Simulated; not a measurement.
A plane-wave DFT run (scalar-relativistic PAW potentials unless the input names others): input and command.

```yaml
crystal:
  lattice:
    - [9.5615876897, 0.0, 0.0]
    - [-4.7807938449, 8.2805778398, 0.0]
    - [0.0, 0.0, 3.3900957507]
  atoms:
    - { symbol: Hf, position: [0.6666666667, 0.3333333333, 0.25] }
    - { symbol: Hf, position: [0.3333333333, 0.6666666667, 0.75] }
    - { symbol: Br, position: [0.4178710989, 0.2089355495, 0.75] }
    - { symbol: Br, position: [0.7910644505, 0.2089355495, 0.75] }
    - { symbol: Br, position: [0.7910644505, 0.5821289011, 0.75] }
    - { symbol: Br, position: [0.5821289011, 0.7910644505, 0.25] }
    - { symbol: Br, position: [0.2089355495, 0.7910644505, 0.25] }
    - { symbol: Br, position: [0.2089355495, 0.4178710989, 0.25] }
basis:
  ecutwfc: 420
kpoints:
  mp_grid: { grid: [6, 6, 10] }
hamiltonian:
  xc: pbe
  dispersion: d3bj
scf:
  OCCUPATIONS: { method: gaussian, width: 0.1 }
  max_iter: 60
output:
  forces: true
  eigenvalues: true
  stress: true
relax:
  adjacent_minimum: "off"
  f_tol: 0.02
  max_steps: 70
  cell: { stress_tol: 0.1 }
```

```bash
dft run input.yaml --threads 2 --pin off --max-ram 5120MiB --backend cpu --events-out ev --progress --plain --runs-dir out
```

Q: What will the program do with this input?

A: The program refuses it, because of a misspelt key (the key scf.occupations typed as OCCUPATIONS). With the key spelt rightly it is accepted.

Abridged log:
```
Error: YAML parse error: error: line 23 column 3: unknown field `OCCUPATIONS`, expected one of max_iter, algorithm, n_extra_bands, self_checks, convergence, lower_state_search, omitted_lower_state_checks, lower_solution_reach, mixing, occupations, eigensolver, initial_density, exx
  --> <input>:23:3
   |
21 |   dispersion: d3bj
22 | scf:
23 |   OCCUPATIONS: { method: gaussian, width: 0.1 }
   |   ^ unknown field `OCCUPATIONS`, expected one of max_iter, algorithm, n_extra_bands, self_checks, convergence, lower_state_search, omitted_lower_state_checks, lower_solution_reach, mixing, occupations, eigensolver, initial_density, exx
24 |   max_iter: 60
25 | output:
   |
```